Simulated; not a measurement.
# CdBiClO2: reading a single point

```xyz
10
Lattice="7.5273 0.0000 0.0000 0.0000 4.1067 0.0000 -1.2014 0.0000 5.8898" Properties=species:S:1:pos:R:3 pbc="T T T"
O     5.8873    1.0267    3.0215
O     0.4386    3.0800    2.8683
O     2.3441    1.0267    3.2688
O     3.9818    3.0800    2.6210
Cl    6.1156    3.0800    0.2120
Cl    0.2103    1.0267    5.6778
Cd    6.0465    3.0800    3.9091
Cd    0.2794    1.0267    1.9807
Bi    4.1092    1.0267    1.8264
Bi    2.2167    3.0800    4.0634
```

Single point with PBEsol, no spin polarisation. Cutoff 420 eV, PAW datasets, 4×6×5 Γ-centred k mesh, fermi-dirac filling (width 0.0454 eV).

**Question.** Which orbitals make up the band edges?

**Answer.** Within 0.7 eV of the edges, the states project mainly on O p (63 %) and Cl p (19 %) below the gap and on Bi p (51 %) and O p (15 %) above it.

**Question.** What does the stress say?

**Answer.** The pressure is 2.3 GPa (compression positive), so with the atoms held at these fractions the cell would first expand; the forces are large, so a full relaxation may end otherwise. The principal stresses 0.3, 2.4, 4.3 GPa differ, so its shape would change too.

**Question.** Metal or insulator? Give the gap.

**Answer.** The gap is 2.99 eV, indirect (the least direct gap found is 3.14 eV). A semilocal functional usually gives too small a gap.

**Question.** Which atom feels the largest force, and which way?

**Answer.** The largest is on O3 (and as large on other atoms): 1.07 eV/Å, components (0.73, 0.00, -0.78). It makes 108° with the line to a nearest neighbour, Bi10 at 2.21 Å.

**Question.** Describe some of the short contacts.

**Answer.** O–Bi at 2.14 Å: least valence density 0.69 e/Å³ and ELF 0.30 there. O–Cd at 2.18 Å: least valence density 0.50 e/Å³ and ELF 0.15 there. Cl–Cd at 2.47 Å: least valence density 0.43 e/Å³ and ELF 0.24 there. These are pseudo-fields; inside the PAW spheres they differ from the all-electron ones.

**Question.** Is it stable against the elements?

**Answer.** -1.22 eV an atom against the elements' usual phases (free molecules for gases, crystals otherwise, with no correction for O₂ or N₂), so it is bound against them; other compounds may still compete. Relaxing would lower it.

**Question.** Which element gives electrons and which takes them?

**Answer.** Bader charges in e: Cd +1.20, Bi +1.76, Cl -0.65, O -1.18 to -1.12. In the mean Bi gives up most and O takes most.

Origin: a database entry at a rescaled volume. Caveats: no spin-orbit coupling, which can shift this gap by tenths of an eV.

The run behind this (10 atoms in its input) took 2 min on one thread (processor not recorded). The program was a development build.
